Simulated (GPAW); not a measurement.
Runs of GPAW 26.7.0 on GaGeTe. The structure is trigonal, space group R-3m (No. 166). Conventional cell: a = 4.072 Å, b = 4.072 Å, c = 36.015 Å, α = 90.00°, β = 90.00°, γ = 120.00°. Around Te (site symmetry 3m) lie 3 Ga at 2.67 Å. Ge (site symmetry 3m) has 1 Ga at 2.44 Å and 3 Ge at 2.48 Å as nearest neighbours. Around Ga (site symmetry 3m) lie 1 Ge at 2.44 Å and 3 Te at 2.67 Å. The cell is a database's computed one.

```tsv
task	level	potentials or basis	k mesh	cutoff (eV)	ranks	maxiter	band path	band points	convergence	gap on the mesh (eV)	pressure (GPa)	largest force (eV/Å)
band structure	r2SCAN	GPAW PAW data sets (gpaw-data 1.2.1), pw	5 × 5 × 5	600	4	150	GLB1,BZGX,QFP1Z,LP	60	-	(c)	-0.1	0.04
single point	PBEsol	PAW data sets generated in the run's folder for this functional, pw	8 × 8 × 8	600	4	150	-	-	-	0.24	-0.4	(a)
single point	LDA	the program's PAW data sets (release 1.2.1) made for this functional, pw	6 × 6 × 6	450	-	120	-	-	default	0.14	(b)	0.12
band structure	PBEsol	PAW data sets generated in the run's folder for this functional, pw	5 × 5 × 5	600	4	150	GLB1,BZGX,QFP1Z,LP	60	-	0.50	-0.3	0.08
```

Alike in all rows: no spin polarisation; cell as given; smearing fermi-dirac 0.05 eV.

Question: Fill in the values left out.

Answer: (a) 0.07; (b) -2.0; (c) 0.76.

Caveats: spin-orbit coupling is left out, which moves the levels of the heavy elements; the mesh misses the band edges, which the band path finds closer together (some runs); the PAW data sets were made with another functional, which shifts forces and pressure a little (some runs); the cutoff is short for stress and forces, so pressures can be off by a GPa or more (some runs).

A k mesh can miss the band edges, and the runs leave out spin-orbit coupling on Ga, Ge, Te.

Not every run made on this cell is shown here.

Wall times with 6 atoms in the input: LDA single point, 4.7 min on one thread; PBEsol single point, 5.4 min on 4 MPI ranks; PBEsol band structure, 5.5 min on 4 MPI ranks; r2SCAN band structure, 19 min on 4 MPI ranks. They ran on various AMD EPYC and Arm Neoverse processors. This isn't a like-for-like benchmark. The hosts were shared with other jobs, which can slow a run.
